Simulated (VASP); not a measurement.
**MnH2O2: single point with PBE+U**

Crystal: MnH2O2.

```
Mn O H
1.0
     3.25000    0.00000    0.00000
    -1.62500    2.81458    0.00000
     0.00000    0.00000    4.48000
Mn O H
1 2 2
Cartesian
  0.0000 0.0000 0.0000
  0.0000 1.8764 1.0125
  1.6250 0.9382 3.4675
  0.0000 1.8764 1.9981
  1.6250 0.9382 2.4819
```

```json
{
 "Program": "VASP 6.6.1",
 "Task": "single point",
 "Functional": "PBE",
 "Potentials or basis": "VASP PAW PBE potentials, release 64 (Mn_pv, O, H)",
 "Cutoff": "520 eV",
 "k mesh": "8 × 8 × 5",
 "Occupations": "fermi-dirac, width 0.1 eV",
 "Spin": "collinear spin, typed start",
 "Starting moments": "[1.0, 0.0, 0.0, 0.0, 0.0] μB",
 "Fixed moment": "1 μB",
 "Hubbard terms": "Mn d U = 3.9 eV",
 "Dipole correction": "no",
 "Further INCAR settings": "ALGO = Fast; EDIFF = 1e-06; NBANDS = 26"
}
```

```
Pressure                                              : -6.2 GPa
Largest force                                         : 0.493 eV/Å
Net moment                                            : 1.00 μB per cell
Site moments                                          : Mn +0.98; O +0.01; H +0.00 μB
Valence electrons inside the program's atomic spheres : Mn 11.46; O 5.10; H 0.72
```

Forces on the atoms (eV/Å):
```
Mn   0.000  0.000  0.000
O    0.000  0.000  0.202
O    0.000  0.000 -0.202
H    0.000  0.000 -0.493
H    0.000  0.000  0.493
```

Stress tensor (GPa, compression positive):
```
-6.75  0.00  0.00
 0.00 -6.75  0.00
 0.00  0.00 -5.12
```

Eigenvalues of the final occupation matrices:
```csv
site,spin,trace,eigenvalues
site 1 d,1,3.03,0.12 0.12 0.92 0.94 0.94
site 1 d,2,2.05,0.10 0.10 0.48 0.48 0.90
```

Run time: 50 s on 1 thread of Intel(R) Xeon(R) Platinum 8488C (Sapphire Rapids), on a shared host, peak memory 0.21 GiB.

Caveat: the total moment is fixed, so each spin has its own Fermi level; a cell with one magnetic atom can't hold antiferromagnetic order, which such compounds often take. The state reached can hang on the start; a lower one may exist.
